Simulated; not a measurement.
# PtS: the effect of functional

PtS:

```xyz
4
Lattice="3.4945 0.0000 0.0000 0.0000 3.4945 0.0000 0.0000 0.0000 6.1163" Properties=species:S:1:pos:R:3 pbc="T T T"
Pt    0.0000    1.7472    0.0000
Pt    1.7472    0.0000    3.0581
S     0.0000    0.0000    1.5291
S     0.0000    0.0000    4.5872
```

The cell comes from a database or a generator and needn't be the stable form of this composition.

Alike in all runs:

```yaml
Program: an electronic-structure code
Task: band structure
Potentials_or_basis: all-electron LAPW, scalar-relativistic
Cutoff: 281 eV (chosen from the basis error)
Basis_error_allowed: 0.002 eV/atom
k_mesh: 8 × 8 × 5
Occupations: fermi-dirac, width 0.05 eV
Spin: no spin polarisation
```

```csv
functional,gap on the mesh (eV),pressure (GPa)
PBE,0.49,2.6
LDA,0.41,-5.9
PBEsol,?,?
r2SCAN,0.81,0.0
```

Problem. What does the run with functional PBEsol give?

Solution. gap on the mesh 0.45 eV; pressure -3.0 GPa.

Caveats: spin-orbit coupling is left out, which moves the levels of the heavy elements.

Run times: 4 timed runs behind this (inputs of 4 atoms) took 40 to 44 s of wall time each, on 2 threads of Intel Xeon Platinum 8259CL (Skylake/Cascade Lake). Of these: r2SCAN band structure, 40 s; PBE band structure, 44 s. This isn't a like-for-like benchmark. The hosts were shared, so the times are rough. The program was a development build.
